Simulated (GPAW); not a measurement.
Ru:

```
Ru
1.0
     2.70580    0.00000    0.00000
    -1.35290    2.34329    0.00000
     0.00000    0.00000    4.28190
Ru
2
Direct
  0.66667 0.33333 0.75000
  0.33333 0.66667 0.25000
```

* Program: GPAW 26.7.0
* Task: relaxation of cell and atoms
* Functional: AM05
* Potentials or basis: PAW data sets generated in the run's folder for this functional
* Cutoff: 600 eV
* Basis: pw
* k mesh: 8 × 8 × 5
* Occupations: fermi-dirac, width 0.05 eV
* Spin: no spin polarisation

At the start: pressure -9.4 GPa; volume 13.57 Å³/atom.

Q: How do energy, volume and symmetry change on relaxing?

A: Over 3 steps the energy falls by 11.0 meV/atom and the volume is 13.18 Å³/atom (-2.9 %); space group P6_3/mmc (No. 194, to 0.05 Å).

Step by step:
```
step  energy change (eV)  largest force (eV/Å)  pressure (GPa)  volume (Å³)
   1              0.0000                0.0000           -9.43        27.15
   2             -0.0186                0.0000           -4.00        26.69
   3             -0.0220                0.0000            0.17        26.36
```

Final structure:
```
Ru
1.0
     2.68034    0.00000    0.00000
    -1.34017    2.32124    0.00000
     0.00000    0.00000    4.23732
Ru
2
Cartesian
  1.3402 0.7737 3.1780
  0.0000 1.5475 1.0593
```

Caveat: the real-space grid changes only in steps as the cell moves.

Timing: the AM05 cell relaxation behind this (2 atoms in its input) took 46 s of wall time on one thread of Arm Neoverse V2. The host was shared, so the time is rough.
